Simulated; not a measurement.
**Co$_{2}$NiS$_{4}$: computed properties**

Method: DFT PBE, scalar-relativistic, plane waves, PAW.

Cutoff 420 eV; k points 8×8×8 on the computed 14-atom cell (Γ-centred); Gaussian smearing, width 0.10 eV; no spin polarisation.

The structure is relaxed at this level of theory with its symmetry kept. Whether it is the stable form of this composition wasn't checked.

```cif
data_structure
_symmetry_space_group_name_H-M 'Fd-3m:1'
_symmetry_Int_Tables_number 227
_cell_length_a 9.3419
_cell_length_b 9.3419
_cell_length_c 9.3419
_cell_angle_alpha 90.000
_cell_angle_beta 90.000
_cell_angle_gamma 90.000
_cell_volume 815.28
loop_
_atom_site_label
_atom_site_type_symbol
_atom_site_symmetry_multiplicity
_atom_site_Wyckoff_symbol
_atom_site_fract_x
_atom_site_fract_y
_atom_site_fract_z
_atom_site_occupancy
Co1 Co 16 d 0.37500 0.62500 0.37500 1
Ni1 Ni 8 a 0.25000 0.25000 0.25000 1
S1 S 32 e 0.11567 0.38433 0.11567 1
```

* Space group: Fd-3m (No. 227)
* Volume per atom: 14.56 Å³
* Formation energy from the elements' standard states (uncorrected): -0.480 eV/atom
* Kohn–Sham band gap: none (metal)
* Density of states at the Fermi level: 6.74 states/eV per cell
* Löwdin character within 0.5 eV of the Fermi level: Co 3d 38 %, S 3p 36 %, Ni 3d 21 %

A ferromagnetic start lost its moments in a first run, so spin was left out; other magnetic orders weren't tried.

Cost: 1 run of about 3.9 core-minutes, on Arm Neoverse V2 (shared hosts).